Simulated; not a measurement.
# AlAs (F-43m): a series of runs

One crystal, AlAs, is run at these levels: LDA, r2SCAN; tasks: phonons, elastic constants, band structure.

All numbers are computed with an electronic-structure code; they aren't measurements. Logs are shortened: lines on timing, memory, paths and dates and some standing lists are left out, and cuts for length are marked.

**What was measured.**

A printed reference work, textbook reports, for a bulk crystal of AlAs: high-frequency dielectric constant 8.16.

How close the calculation comes is told below.

**1. Starting point**

It takes space group F-43m (No. 216, cubic). Conventional cell: a = 5.661 Å, b = 5.661 Å, c = 5.661 Å, α = 90.00°, β = 90.00°, γ = 90.00°. As (site symmetry -43m) has 4 Al at 2.45 Å as nearest neighbours. Around Al (site symmetry -43m) lie 4 As at 2.45 Å.

**2. Phonons, LDA**

File input.yaml:

```yaml
crystal:
  lattice:
    - [0.0, 2.8304, 2.8304]
    - [2.8304, 0.0, 2.8304]
    - [2.8304, 2.8304, 0.0]
  atoms:
    - { symbol: As, position: [0.75, 0.75, 0.75] }
    - { symbol: Al, position: [0.0, 0.0, 0.0] }
hamiltonian:
  xc: lda
  pseudopotentials: { kind: paw }
kpoints:
  mp_grid: { grid: [6, 6, 6] }
scf:
  occupations: { method: fixed }
phonons:
  method: dfpt
  dielectric: true
  rigid_motions: translations
  qmesh: [2, 2, 2]
  temperatures: { t_max: 1000, t_step: 100 }
  qpath:
    path:
      - [[0.0, 0.0, 0.0], [0.5, 0.0, 0.5], [0.5, 0.25, 0.75], [0.375, 0.375, 0.75], [0.0, 0.0, 0.0], [0.5, 0.5, 0.5], [0.625, 0.25, 0.625], [0.5, 0.25, 0.75], [0.5, 0.5, 0.5], [0.375, 0.375, 0.75]]
      - [[0.625, 0.25, 0.625], [0.5, 0.0, 0.5]]
    npoints: 8
```

Potentials or basis: built-in PAW.

Launch:

```bash
dft run input.yaml --threads 2 --pin off --max-ram 5632MiB --backend cpu --events-out ev --progress --plain --runs-dir out
```

The log of the run:

```text
Warning: phonons: the dynamical matrix that this run interpolates holds no multipole term above the dipole-dipole one, and a site of this crystal is no centre of inversion, so its interpolated transverse optical and acoustic branches and sound speeds can stay off near Gamma, and the density of states and the thermodynamics with them. What a run solves at a wave vector of phonons.qpoints, Gamma apart, where the deck admits one, is free of this, and under fd what a larger phonons.supercell samples
Warning: RAYON_NUM_THREADS=2 ignored (pool sized by the plan → 2); use --threads N
Engine: dft, x86_64-unknown-linux-gnu
Pseudopotentials: kind: paw
Pseudopotential: As, paw, valence charge 15, recommended cutoff 420 eV (normal), As.paw
Pseudopotential: Al, paw, valence charge 3, recommended cutoff 420 eV (normal), Al.paw
Functional definition: SPW92
  exchange = slater_x
  correlation = pw_c
Crystal: 2 atoms, lattice volume = 45.350 Å³
Basis set: ecut = 420 eV, 893 PW (Γ), exchange–correlation on 54×54×54 points (8 copies of the dense FFT grid, shifted against one another)
Bands: 13, of which v1, the nominal top of the filled ones, is band 9 counted from 1 (8 counted from 0)
Symmetry: 24 space group operations
k-points: 46 of 216 (irreducible under 4 space group operations, time reversal used)
Non-local potential: As, projectors of the file, l = 0: 2, l = 1: 2, l = 2: 3, l = 3: 1
Non-local potential: Al, projectors of the file, l = 0: 2, l = 1: 2, l = 2: 1
PAW form: soft (Blöchl's): semilocal exchange-correlation on the pseudo side does not see the compensation charge
PAW frozen core: As, regenerated for the run's functional, and the local potential with it (the file was generated under x = pbe(κ = 0.804, μ = 0.2195149727645171), c = pbe(β = 0.06672455060314922))
PAW frozen core: Al, regenerated for the run's functional, and the local potential with it (the file was generated under x = pbe(κ = 0.804, μ = 0.2195149727645171), c = pbe(β = 0.06672455060314922))
PAW one-centre angular grid: As, 590 points (default); XC on 64 Gauss nodes
PAW one-centre angular grid: Al, 110 points (default); XC on 64 Gauss nodes
Initial density: superposition of atomic densities (neutral atoms: chi_scale 0, normalization atom), corrected by the library's trained network
Initial wavefunctions: pseudopotential atomic-orbital guess
Functional: x = slater, c = lda
SCF iter   1: F=—  HF=-5287.476797 eV  |F-HF|=—  |Δ(HF+E_count)|=         —  Δρ=3.88e-3  dr2=3.52e-3  ethr=1.77e-3  ⟨swp⟩=4.7  Hψ=3096  notcnv=0  defer=78
preconditioner: auto → none  [insulator: Δε(μ)=1.341 eV  Ē_g=9.854 eV  n_scr=14 (ndim 8)  ℏωp=15.6 eV  f_vac=0.006  ε∞_Penn≈3.5]
SCF iter   2: F=—  HF=-5287.475770 eV  |F-HF|=—  |Δ(HF+E_count)|=   1.03e-3  Δρ=1.94e-3  dr2=8.00e-4  ethr=1.95e-5  ⟨swp⟩=2.0  Hψ=1091  notcnv=0  defer=84
SCF iter   3: F=—  HF=-5287.475660 eV  |F-HF|=—  |Δ(HF+E_count)|=   1.09e-4  Δρ=1.45e-4  dr2=1.21e-5  ethr=4.44e-6  ⟨swp⟩=2.1  Hψ=679  notcnv=0  defer=74
SCF iter   4: F=—  HF=-5287.475657 eV  |F-HF|=—  |Δ(HF+E_count)|=   3.49e-6  Δρ=1.93e-5  dr2=1.56e-7  ethr=6.72e-8  ⟨swp⟩=2.1  Hψ=987  notcnv=0
SCF iter   5: F=—  HF=-5287.475657 eV  |F-HF|=—  |Δ(HF+E_count)|=   1.09e-7  Δρ=8.17e-6  dr2=1.42e-8  ethr=8.66e-10  ⟨swp⟩=2.9  Hψ=990  notcnv=0
SCF iter   6: F=—  HF=-5287.475657 eV  |F-HF|=—  |Δ(HF+E_count)|=   1.04e-9  Δρ=1.48e-6  dr2=1.07e-9  ethr=7.87e-11  ⟨swp⟩=2.2  Hψ=959  notcnv=0
SCF iter   7: F=-5287.475657 eV  HF=-5287.475657 eV  |F-HF|=1.64e-11  |Δ(HF+E_count)|=   1.32e-9  Δρ=1.58e-7  dr2=8.55e-12  ethr=1.00e-12  ⟨swp⟩=7.3  Hψ=3456  notcnv=0
SCF 1 converged in 7 iterations: F = -5287.475657 eV  dr2 = 8.55e-12
NSCF: frozen V_eff on 2 k-points
DFPT response loops at Γ: preconditioner auto → none (the input reference at scf.mixing.eps_inf says where Resta's filter doesn't serve); β = 0.50; Broyden in place of MSR1
── the response to a field inside a basis, on 8×8×8 k-points: an SCF that follows is theirs, and a resumed run solves both again ──
Bands: 10, of which v1, the nominal top of the filled ones, is band 9 counted from 1 (8 counted from 0)
k-points: 60
Initial density: handed on by an earlier stage of this run
Initial wavefunctions: pseudopotential atomic-orbital guess (no wavefunctions were taken with the density)
Eigensolver: Dense (60 Hₖ)
[... 43 lines left out ...]
  ASR residual per site (eV/Å²): 5.73e-5 1.08e-5
  Γ frequencies (cm⁻¹): 0.00 0.00 0.00 351.65 351.65 351.65
  ε∞ (high-frequency dielectric tensor):
        9.545744     0.000000    -0.000000
        0.000000     9.545744     0.000000
       -0.000000     0.000000     9.545744
  ε⁰ (static dielectric tensor: ions relaxed, cell fixed):
       11.610379     0.000000    -0.000000
        0.000000    11.610379     0.000000
       -0.000000     0.000000    11.610379
  ε⁰ − ε∞ (ionic part):
        2.064635     0.000000     0.000000
        0.000000     2.064635    -0.000000
        0.000000    -0.000000     2.064635
  softest optical mode at Γ: 351.65 cm⁻¹; the repairs (sum rule, projections) moved no ω² at Γ by more than (0.58 cm⁻¹)²
  Born effective charges Z* (e; rows j = field, columns β = displacement):
    site 0:
        -2.16050    0.00000    0.00000
        -0.00000   -2.16050   -0.00000
        -0.00000   -0.00000   -2.16050
    site 1:
         2.16050   -0.00000   -0.00000
         0.00000    2.16050    0.00000
         0.00000    0.00000    2.16050
  Z* charge neutrality: 8.689e-5 e pre-enforcement
  solved inside a basis spanned on kpoints, on 8×8×8 k-points transformed towards the longest dipole: ε∞ is read to err by 2.6e-2, Z* by 1.6e-2 e (field_mesh: kpoints solves on kpoints); Z* is corrected for what the basis lacks
  optical modes at Γ without the LO–TO term, one row a degenerate level:
      ω (cm⁻¹)  modes    IR ((D/Å)²/amu)
        351.65      3            16.2857
  optical modes at Γ + LO–TO along q̂ = [1.0000, 0.0000, 0.0000]:
      ω (cm⁻¹)  modes    IR ((D/Å)²/amu)
        351.65      2            10.8571
        387.82      1             5.4286
  optical modes at Γ + LO–TO along q̂ = [0.0000, 1.0000, 0.0000]:
      ω (cm⁻¹)  modes    IR ((D/Å)²/amu)
        351.65      2            10.8571
        387.82      1             5.4286
  optical modes at Γ + LO–TO along q̂ = [0.0000, 0.0000, 1.0000]:
      ω (cm⁻¹)  modes    IR ((D/Å)²/amu)
        351.65      2            10.8571
        387.82      1             5.4286
--- Phonons (arbitrary-q DFPT): 3 irreducible q on the 2×2×2 mesh ---
  q = [0.0000, 0.0000, 0.0000] (star 1, of the zone-centre solve; hermiticity 4.76e-7, symmetrization 2.02e-13): -0.00 -0.00 0.00 351.65 351.65 351.65
  q = [0.0000, 0.0000, -0.5000] (star 4, 2 solved perturbations on 68 of 216 k-point pairs; hermiticity 3.89e-7, symmetrization 1.29e-12): 72.07 72.07 206.44 339.87 339.87 361.43
  q = [0.0000, -0.5000, -0.5000] (star 3, 4 solved perturbations in 152 linear systems a pass and spin channel, the states on 46 of 216 k-point pairs; hermiticity 5.37e-7, symmetrization 3.05e-13): 97.45 97.45 208.53 322.20 322.20 383.41
  sum rule: each row above includes the acoustic sum rule's correction from the zone centre's row sums; it moved no ω² by more than (0.46 cm⁻¹)²
  mesh force constants: q→R imaginary residual 4.63e-17; ASR residual 5.728e-5 → 0.000e0 eV/Å²; symmetrization residual 7.105e-15 eV/Å²
  interpolated dispersion: 83 rows × 6 modes
  density of states and harmonic sums: on the 20×20×20 q-mesh, interpolated from the force constants of a 2×2×2 supercell (with the dipole–dipole term)
  largest difference from the sums on the solved wave vectors: F 6.18e-2 eV, S 9.41e-5 and C_V 3.22e-5 eV/K
  zero-point energy: 0.087003 eV/cell   skipped modes (ω ≤ 0): 3   left out of the sums: 6.25e-5 of the cell's modes: C_V's classical limit lies that fraction below 3 k_B per atom; for a crystal, a wire or a layer, F and S can be off by more, and a phonons.interpolated_qmesh denser along its periods is the remedy for the sampling
```

optical_modes.tsv:

```text
# format = dft-optical-modes/1
# cell_volume_ang3 = 4.5349598076928e1
# eps_inf = 9.545743673763065e0 1.4802973661668753e-16 -3.0068540250264654e-17 1.4802973661668753e-16 9.545743673763063e0 2.0354088784794536e-16 -3.0068540250264654e-17 2.0354088784794536e-16 9.545743673763065e0
[... 8 lines left out ...]
0e0	1e0	0e0	3.878218482735422e2	1	5.428565609640532e0	2.6928700361109044e-37	-2.517208246375885e-19	-3.772794490698743e-36	2.3530052585730502e-1	3.526686871819483e-18	5.28580216578286e-35
0e0	0e0	1e0	3.516527007073402e2	2	1.0857131219281063e1	2.3530052585730502e-1	1.7634602799067227e-18	4.723224855159267e-20	2.3530052585730502e-1	-1.8160573625475228e-16	1.4016392675431857e-31
0e0	0e0	1e0	3.878218482735422e2	1	5.428565609640532e0	2.4826586183910448e-39	-2.1699820661454828e-35	-2.4169627188510444e-20	1.8966853245593228e-31	2.1125601867275684e-16	2.3530052585730502e-1
```

Run time: 70 s. Hardware: 2 threads of Intel Xeon at 2.50GHz (Skylake/Cascade Lake), shared host; peak memory 0.5 GiB.

What came out:

```yaml
Free_energy: -5287.4757 eV
Band_gap_on_the_k_mesh: 1.35 eV, indirect (least direct gap 1.85 eV)
Electronic_dielectric_tensor_diagonal: 9.55
Born_charges_mean_of_the_diagonal: As -2.16; Al +2.16 e
Highest_phonon_frequency_LO-TO_splitting_left_out: 383 cm⁻¹
Static_dielectric_tensor_diagonal: 11.61
```

Phonon frequencies in cm⁻¹ (negative: imaginary):
| q point | frequencies |
| --- | --- |
| (0.000, 0.000, 0.000) | 0 0 0 352 352 352 |
| (0.000, 0.000, -0.500) | 72 72 206 340 340 361 |
| (0.000, -0.500, -0.500) | 97 97 209 322 322 383 |

Electronic dielectric tensor:
```
9.55 0.00 0.00
0.00 9.55 0.00
0.00 0.00 9.55
```

Born effective charge tensors (e):
atom 1, As
```
-2.16  0.00  0.00
 0.00 -2.16  0.00
 0.00  0.00 -2.16
```
atom 2, Al
```
2.16 0.00 0.00
0.00 2.16 0.00
0.00 0.00 2.16
```

Static dielectric tensor, electrons and zone-centre modes:
```
11.61  0.00  0.00
 0.00 11.61  0.00
 0.00  0.00 11.61
```

Caveat: the q mesh is small, so phonon branches between its points and thermal values are rough; the PAW data sets come from PBE, with cores solved anew for the run's functional, which leaves a small shift of forces and pressure.

[end of part 1 of 2]
